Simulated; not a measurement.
## Compressing TiMo

These are results of an electronic-structure code, DFT PBEsol, scalar-relativistic, plane waves, PAW, not measurements. (420 eV cutoff, 16×16×10 k-mesh, Gaussian smearing of 0.10 eV, no spin polarisation)

The relaxed crystal:

```
Ti Mo
1.0
     1.57081   -2.30962    0.00000
     1.57081    2.30962    0.00000
     0.00000    0.00000    4.24301
Ti Mo
1 1
Direct
  0.50000 0.50000 0.50000
  0.00000 0.00000 0.00000
```

Cell and atoms are relaxed at each pressure within the symmetry of the start, at zero temperature, so transitions that lower the symmetry aren't seen. The k-mesh given is that at zero pressure and may differ at others. a, b and c are the lengths of the cell vectors above.

```tsv
P (GPa)	V (Å³/atom)	V/V0	a (Å)	b (Å)	c (Å)
-3	15.65	1.017	2.807	2.807	4.269
0	15.39	1.000	2.793	2.793	4.243
3	15.16	0.985	2.779	2.779	4.221
8	14.80	0.962	2.758	2.758	4.188
15	14.36	0.933	2.732	2.732	4.146
30	13.58	0.882	2.685	2.685	4.066
60	12.43	0.808	2.602	2.602	3.960
```

What bulk modulus and pressure derivative fit these points?

A third-order Birch–Murnaghan fit gives B0 = 191 GPa and B0' = 3.7.

Cost: 7 of the runs behind this (inputs of 2 atoms) took 46 to 91 s of wall time each (median 65 s), on one thread (processor not recorded). Of these: PBEsol cell relaxation, 91 s. Launch command: `dft run input.yaml --threads 1 --pin off --max-ram 1331MiB --backend cpu --events-out ev --progress --plain --runs-dir out`. The program was a development build.
